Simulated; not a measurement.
**What is wrong with this input? (AlNi2)**

Someone meant to compute AlNi2 with r2SCAN, plane waves and PAW and wrote this input.

```yaml
crystal:
  lattice:
    - [3.9740030242, 0.0, 0.0]
    - [-1.9870015121, 3.4415875737, 0.0]
    - [0.0, 0.0, 4.90425882]
  atoms:
    - { symbol: Al, position: [0.3333333333, 0.6666666667, 0.18987406] }
    - { symbol: Al, position: [0.6666666667, 0.3333333333, 0.81012594] }
    - { symbol: Ni, position: [0.3333333333, 0.6666666667, 0.68511004] }
    - { symbol: Ni, position: [0.6666666667, 0.3333333333, 0.31488996] }
    - { symbol: Ni, position: [0.0, 0.0, 0.5] }
    - { symbol: Ni, position: [0.0, 0.0, 0.0] }
basis:
  ecutwfc: 130
kpoints:
  mp_grid: { grid: [12, 12, 8] }
hamiltonian:
  xc: r2scan
scf:
  occupations: { method: gaussian, width: 0.1 }
  max_iter: 79
output:
  forces: true
  stress: true
  eigenvalues: true
```

Command:

```bash
dft run input.yaml --threads 1 --pin off --max-ram 2560MiB --backend cpu --events-out ev --progress --plain --runs-dir out
```

From the log (HF is the Harris–Foulkes energy, dr2 the density residual in eV):

```text
Warning: basis.ecutwfc = 130 eV is below the records' recommended 500 eV, and the density's cutoff is lower with it unless basis.ecutrho_ratio is high enough to keep the records' density cutoff: compare with a run at a higher cutoff
Pseudopotential: Al, paw, valence charge 3, recommended cutoff 500 eV (meta_gga)
Pseudopotential: Ni, paw, valence charge 18, recommended cutoff 500 eV (meta_gga)
Crystal: 6 atoms, lattice volume = 67.075 Å³
Basis set: ecut = 130 eV, 225 PW (Γ), exchange–correlation on 60×60×80 points (64 copies of the dense FFT grid, shifted against one another)
Bands: 47, of which v1, the nominal top of the filled ones, is band 39 counted from 1 (38 counted from 0)
Symmetry: 12 space group operations
Space group: P-3m1 (ITA 164), of the structure as read, at distance tolerance 4.1e-5 Å
k-points: 131 of 1152
PAW frozen core: Al, regenerated for the run's functional (the file was generated under x = pbe(κ = 0.804, μ = 0.2195), c = pbe(β = 0.0667))
PAW frozen core: Ni, regenerated for the run's functional (the file was generated under x = pbe(κ = 0.804, μ = 0.2195), c = pbe(β = 0.0667))
Initial density: superposition of atomic densities, corrected by the library's trained network
SCF iter   1: HF=-23998.239640 eV  Δρ=1.55e0  dr2=9.09e2  dr2_τ=9.36e0
SCF iter   2: HF=-23889.312501 eV  Δρ=1.07e0  dr2=3.77e2  dr2_τ=9.25e0
SCF iter   3: HF=-23719.143213 eV  Δρ=4.07e-1  dr2=8.24e1  dr2_τ=1.41e0
SCF iter   4: HF=-23692.488924 eV  Δρ=1.15e-1  dr2=7.62e0  dr2_τ=8.64e-2
   ...
SCF iter  10: HF=-23690.179472 eV  Δρ=2.38e-4  dr2=4.10e-5  dr2_τ=5.99e-7
SCF iter  11: HF=-23690.179465 eV  Δρ=4.01e-5  dr2=9.27e-7  dr2_τ=2.46e-8
SCF iter  12: F=-23690.179465 eV  HF=-23690.179465 eV  Δρ=7.26e-6  dr2=3.69e-8  dr2_τ=8.39e-10
SCF 1 converged in 12 iterations: F = -23690.179465 eV  dr2 = 3.69e-8
SCF converged after 12 iterations
Free energy (F): -23690.179465 eV
E sigma→0 (E₀):  -23690.172046 eV
Entropy (-TS):   -0.014838 eV (-2.473 meV/atom)
Fermi energy:    16.984258 eV
--- Forces (eV/Å), atoms counted from 1 ---
  atom   1  Al     0.00000000    -0.00000000     1.00167748
  atom   2  Al    -0.00000000     0.00000000    -1.00167748
  atom   3  Ni     0.00000000     0.00000000    11.58521815
  atom   4  Ni    -0.00000000    -0.00000000   -11.58521815
  atom   5  Ni    -0.00000000     0.00000000     0.00000000
  atom   6  Ni    -0.00000000     0.00000000     0.00000000
--- Stress (GPa, compression-positive) ---
      -71.288832      -0.000000      -0.000000
       -0.000000     -71.288832       0.000000
       -0.000000      -0.000000     -62.483730
  P = ⅓ Tr σ = -68.3538 GPa (-683.538 kbar)
```

**Question.** The run converged, but its numbers aren't those of the intended crystal and state. Why?

**Answer.** The fault is a cutoff far under the potentials' need. The plane waves can't represent the pseudo-wavefunctions. The cure is the recommended cutoff.

Fix (which also takes the iteration limit of the reference run):

```diff
 basis:
-  ecutwfc: 130
+  ecutwfc: 500
 scf:
-  max_iter: 79
```

The mended run converges, with a pressure of 0.65 GPa, no gap. The faulty run's energy lay 129 eV per atom higher.

The mended run took 70 s on 1 thread of Intel(R) Xeon(R) Platinum 8259CL CPU @ 2.50GHz (Skylake/Cascade Lake) (shared host), peak memory 0.79 GiB.